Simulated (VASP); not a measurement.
# BeTe: parallel tempering

BeTe, F-43m (no. 216), 32 atoms in the cell. PBE, parallel tempering; PAW potentials Te, Be (PBE set).

Ensemble: parallel tempering; Forces from: machine-learned force field; Force field trained on: 32 atoms, 2x2x2 mesh; Temperatures (K): 400, 420, 441, 463; Steps between swap attempts: 20.

## Input

01/INCAR:
```
ML_LMLFF = .TRUE.
ML_MODE = run
ML_OUTBLOCK = 10
IBRION = 0
ISYM = 0
ISIF = 2
NSW = 20000
POTIM = 1.0
MDALGO = 3
LANGEVIN_GAMMA = 10 10
RANDOM_SEED = 332450 0 0
IMAGES = 4
LTEMPER = .TRUE.
NTEMPER = 20
TEBEG = 400
TEEND = 400
```

02/INCAR:
```
ML_LMLFF = .TRUE.
ML_MODE = run
ML_OUTBLOCK = 10
IBRION = 0
ISYM = 0
ISIF = 2
NSW = 20000
POTIM = 1.0
MDALGO = 3
LANGEVIN_GAMMA = 10 10
RANDOM_SEED = 332451 0 0
IMAGES = 4
LTEMPER = .TRUE.
NTEMPER = 20
TEBEG = 420
TEEND = 420
```

03/INCAR:
```
ML_LMLFF = .TRUE.
ML_MODE = run
ML_OUTBLOCK = 10
IBRION = 0
ISYM = 0
ISIF = 2
NSW = 20000
POTIM = 1.0
MDALGO = 3
LANGEVIN_GAMMA = 10 10
RANDOM_SEED = 332452 0 0
IMAGES = 4
LTEMPER = .TRUE.
NTEMPER = 20
TEBEG = 441
TEEND = 441
```

04/INCAR:
```
ML_LMLFF = .TRUE.
ML_MODE = run
ML_OUTBLOCK = 10
IBRION = 0
ISYM = 0
ISIF = 2
NSW = 20000
POTIM = 1.0
MDALGO = 3
LANGEVIN_GAMMA = 10 10
RANDOM_SEED = 332453 0 0
IMAGES = 4
LTEMPER = .TRUE.
NTEMPER = 20
TEBEG = 463
TEEND = 463
```

INCAR:
```
ML_LMLFF = True ; ML_MODE = run
ML_OUTBLOCK = 10 ; IBRION = 0
ISYM = 0 ; ISIF = 2
NSW = 20000 ; POTIM = 1.0
MDALGO = 3 ; LANGEVIN_GAMMA = 10 10
RANDOM_SEED = 332450 0 0 ; IMAGES = 4
LTEMPER = True ; NTEMPER = 20
TEBEG = 400 ; TEEND = 400
```

KPOINTS:
```
k-points
0
Gamma
  1 1 1
```

01/POSCAR:
```
BeTe
1.0
    0.0000000000      5.5400000000      5.5400000000
    5.5400000000      0.0000000000      5.5400000000
   11.0800000000     11.0800000000      0.0000000000
Te Be
16 16
Direct
    0.3750000000      0.3750000000      0.1875000000
    0.3750000000      0.3750000000      0.4375000000
    0.3750000000      0.3750000000      0.6875000000
    0.3750000000      0.3750000000      0.9375000000
    0.3750000000      0.8750000000      0.1875000000
    0.3750000000      0.8750000000      0.4375000000
    0.3750000000      0.8750000000      0.6875000000
    0.3750000000      0.8750000000      0.9375000000
    0.8750000000      0.3750000000      0.1875000000
    0.8750000000      0.3750000000      0.4375000000
    0.8750000000      0.3750000000      0.6875000000
    0.8750000000      0.3750000000      0.9375000000
    0.8750000000      0.8750000000      0.1875000000
    0.8750000000      0.8750000000      0.4375000000
    0.8750000000      0.8750000000      0.6875000000
    0.8750000000      0.8750000000      0.9375000000
    0.0000000000      0.0000000000      0.0000000000
    0.0000000000      0.0000000000      0.2500000000
    0.0000000000      0.0000000000      0.5000000000
    0.0000000000      0.0000000000      0.7500000000
    0.0000000000      0.5000000000      0.0000000000
    0.0000000000      0.5000000000      0.2500000000
    0.0000000000      0.5000000000      0.5000000000
    0.0000000000      0.5000000000      0.7500000000
    0.5000000000      0.0000000000      0.0000000000
    0.5000000000      0.0000000000      0.2500000000
    0.5000000000      0.0000000000      0.5000000000
    0.5000000000      0.0000000000      0.7500000000
    0.5000000000      0.5000000000      0.0000000000
    0.5000000000      0.5000000000      0.2500000000
    0.5000000000      0.5000000000      0.5000000000
    0.5000000000      0.5000000000      0.7500000000
```

02/POSCAR:
```
BeTe
1.0
    0.0000000000      5.5400000000      5.5400000000
    5.5400000000      0.0000000000      5.5400000000
   11.0800000000     11.0800000000      0.0000000000
Te Be
16 16
Direct
    0.3750000000      0.3750000000      0.1875000000
    0.3750000000      0.3750000000      0.4375000000
    0.3750000000      0.3750000000      0.6875000000
    0.3750000000      0.3750000000      0.9375000000
    0.3750000000      0.8750000000      0.1875000000
    0.3750000000      0.8750000000      0.4375000000
    0.3750000000      0.8750000000      0.6875000000
    0.3750000000      0.8750000000      0.9375000000
    0.8750000000      0.3750000000      0.1875000000
    0.8750000000      0.3750000000      0.4375000000
    0.8750000000      0.3750000000      0.6875000000
    0.8750000000      0.3750000000      0.9375000000
    0.8750000000      0.8750000000      0.1875000000
    0.8750000000      0.8750000000      0.4375000000
    0.8750000000      0.8750000000      0.6875000000
    0.8750000000      0.8750000000      0.9375000000
    0.0000000000      0.0000000000      0.0000000000
    0.0000000000      0.0000000000      0.2500000000
    0.0000000000      0.0000000000      0.5000000000
    0.0000000000      0.0000000000      0.7500000000
    0.0000000000      0.5000000000      0.0000000000
    0.0000000000      0.5000000000      0.2500000000
    0.0000000000      0.5000000000      0.5000000000
    0.0000000000      0.5000000000      0.7500000000
    0.5000000000      0.0000000000      0.0000000000
    0.5000000000      0.0000000000      0.2500000000
    0.5000000000      0.0000000000      0.5000000000
    0.5000000000      0.0000000000      0.7500000000
    0.5000000000      0.5000000000      0.0000000000
    0.5000000000      0.5000000000      0.2500000000
    0.5000000000      0.5000000000      0.5000000000
    0.5000000000      0.5000000000      0.7500000000
```

03/POSCAR:
```
BeTe
1.0
    0.0000000000      5.5400000000      5.5400000000
    5.5400000000      0.0000000000      5.5400000000
   11.0800000000     11.0800000000      0.0000000000
Te Be
16 16
Direct
    0.3750000000      0.3750000000      0.1875000000
    0.3750000000      0.3750000000      0.4375000000
    0.3750000000      0.3750000000      0.6875000000
    0.3750000000      0.3750000000      0.9375000000
    0.3750000000      0.8750000000      0.1875000000
    0.3750000000      0.8750000000      0.4375000000
    0.3750000000      0.8750000000      0.6875000000
    0.3750000000      0.8750000000      0.9375000000
    0.8750000000      0.3750000000      0.1875000000
    0.8750000000      0.3750000000      0.4375000000
    0.8750000000      0.3750000000      0.6875000000
    0.8750000000      0.3750000000      0.9375000000
    0.8750000000      0.8750000000      0.1875000000
    0.8750000000      0.8750000000      0.4375000000
    0.8750000000      0.8750000000      0.6875000000
    0.8750000000      0.8750000000      0.9375000000
    0.0000000000      0.0000000000      0.0000000000
    0.0000000000      0.0000000000      0.2500000000
    0.0000000000      0.0000000000      0.5000000000
    0.0000000000      0.0000000000      0.7500000000
    0.0000000000      0.5000000000      0.0000000000
    0.0000000000      0.5000000000      0.2500000000
    0.0000000000      0.5000000000      0.5000000000
    0.0000000000      0.5000000000      0.7500000000
    0.5000000000      0.0000000000      0.0000000000
    0.5000000000      0.0000000000      0.2500000000
    0.5000000000      0.0000000000      0.5000000000
    0.5000000000      0.0000000000      0.7500000000
    0.5000000000      0.5000000000      0.0000000000
    0.5000000000      0.5000000000      0.2500000000
    0.5000000000      0.5000000000      0.5000000000
    0.5000000000      0.5000000000      0.7500000000
```

04/POSCAR:
```
BeTe
1.0
    0.0000000000      5.5400000000      5.5400000000
    5.5400000000      0.0000000000      5.5400000000
   11.0800000000     11.0800000000      0.0000000000
Te Be
16 16
Direct
    0.3750000000      0.3750000000      0.1875000000
    0.3750000000      0.3750000000      0.4375000000
    0.3750000000      0.3750000000      0.6875000000
    0.3750000000      0.3750000000      0.9375000000
    0.3750000000      0.8750000000      0.1875000000
    0.3750000000      0.8750000000      0.4375000000
    0.3750000000      0.8750000000      0.6875000000
    0.3750000000      0.8750000000      0.9375000000
    0.8750000000      0.3750000000      0.1875000000
    0.8750000000      0.3750000000      0.4375000000
    0.8750000000      0.3750000000      0.6875000000
    0.8750000000      0.3750000000      0.9375000000
    0.8750000000      0.8750000000      0.1875000000
    0.8750000000      0.8750000000      0.4375000000
    0.8750000000      0.8750000000      0.6875000000
    0.8750000000      0.8750000000      0.9375000000
    0.0000000000      0.0000000000      0.0000000000
    0.0000000000      0.0000000000      0.2500000000
    0.0000000000      0.0000000000      0.5000000000
    0.0000000000      0.0000000000      0.7500000000
    0.0000000000      0.5000000000      0.0000000000
    0.0000000000      0.5000000000      0.2500000000
    0.0000000000      0.5000000000      0.5000000000
    0.0000000000      0.5000000000      0.7500000000
    0.5000000000      0.0000000000      0.0000000000
    0.5000000000      0.0000000000      0.2500000000
    0.5000000000      0.0000000000      0.5000000000
    0.5000000000      0.0000000000      0.7500000000
    0.5000000000      0.5000000000      0.0000000000
    0.5000000000      0.5000000000      0.2500000000
    0.5000000000      0.5000000000      0.5000000000
    0.5000000000      0.5000000000      0.7500000000
```

Commands:
```
cat potpaw_PBE.64/Te/POTCAR potpaw_PBE.64/Be/POTCAR > POTCAR
cp ../ML_FF ML_FF
cp ../ML_FF 01/ML_FF
cp ../ML_FF 02/ML_FF
cp ../ML_FF 03/ML_FF
cp ../ML_FF 04/ML_FF
mpirun -np 8 vasp_std > vasp.out
```

## Result

Mean potential energy by target temperature, over all images (they swap their temperatures):

| Target temperature (K) | Mean potential energy (eV/atom) |
|---|---|
| 400 | -3.7486 |
| 420 | -3.7457 |
| 441 | -3.7428 |
| 463 | -3.7401 |

01/OSZICAR:
```
10 T=   288. E= -.11980909E+03 F= -.12099845E+03 E0= -.12099845E+03  EK= 0.11894E+01 SP= 0.00E+00 SK= 0.00E+00
     20 T=   226. E= -.11955415E+03 F= -.12048918E+03 E0= -.12048918E+03  EK= 0.93503E+00 SP= 0.00E+00 SK= 0.00E+00
[... electronic steps left out from here on, one line in 133 kept ...]
     30 T=   312. E= -.11963062E+03 F= -.12092255E+03 E0= -.12092255E+03  EK= 0.12919E+01 SP= 0.00E+00 SK= 0.00E+00
   1460 T=   444. E= -.11816049E+03 F= -.11999896E+03 E0= -.11999896E+03  EK= 0.18385E+01 SP= 0.00E+00 SK= 0.00E+00
   2880 T=   433. E= -.11801371E+03 F= -.11980517E+03 E0= -.11980517E+03  EK= 0.17915E+01 SP= 0.00E+00 SK= 0.00E+00
   4310 T=   424. E= -.11833911E+03 F= -.12009425E+03 E0= -.12009425E+03  EK= 0.17551E+01 SP= 0.00E+00 SK= 0.00E+00
   5730 T=   402. E= -.11853316E+03 F= -.12019742E+03 E0= -.12019742E+03  EK= 0.16643E+01 SP= 0.00E+00 SK= 0.00E+00
   7160 T=   396. E= -.11820879E+03 F= -.11984786E+03 E0= -.11984786E+03  EK= 0.16391E+01 SP= 0.00E+00 SK= 0.00E+00
   8580 T=   435. E= -.11818895E+03 F= -.11998627E+03 E0= -.11998627E+03  EK= 0.17973E+01 SP= 0.00E+00 SK= 0.00E+00
  10010 T=   414. E= -.11826661E+03 F= -.11998091E+03 E0= -.11998091E+03  EK= 0.17143E+01 SP= 0.00E+00 SK= 0.00E+00
  11440 T=   492. E= -.11732735E+03 F= -.11936210E+03 E0= -.11936210E+03  EK= 0.20348E+01 SP= 0.00E+00 SK= 0.00E+00
  12860 T=   358. E= -.11771606E+03 F= -.11919639E+03 E0= -.11919639E+03  EK= 0.14803E+01 SP= 0.00E+00 SK= 0.00E+00
  14290 T=   439. E= -.11762409E+03 F= -.11943822E+03 E0= -.11943822E+03  EK= 0.18141E+01 SP= 0.00E+00 SK= 0.00E+00
  15710 T=   525. E= -.11810519E+03 F= -.12027662E+03 E0= -.12027662E+03  EK= 0.21714E+01 SP= 0.00E+00 SK= 0.00E+00
  17140 T=   422. E= -.11808679E+03 F= -.11983097E+03 E0= -.11983097E+03  EK= 0.17442E+01 SP= 0.00E+00 SK= 0.00E+00
  18560 T=   372. E= -.11824641E+03 F= -.11978711E+03 E0= -.11978711E+03  EK= 0.15407E+01 SP= 0.00E+00 SK= 0.00E+00
  19990 T=   481. E= -.11779724E+03 F= -.11978623E+03 E0= -.11978623E+03  EK= 0.19890E+01 SP= 0.00E+00 SK= 0.00E+00
  20000 T=   529. E= -.11774437E+03 F= -.11993188E+03 E0= -.11993188E+03  EK= 0.21875E+01 SP= 0.00E+00 SK= 0.00E+00
```

Limits: the forces come from a machine-learned force field (ML_FF) trained on 32 atoms, 2x2x2 mesh in a run that isn't shown, not from a calculation at each step.

VASP 6.6.1 took 63 s on 8 cores (Intel Xeon 6975P-C (Granite Rapids)), a shared host.
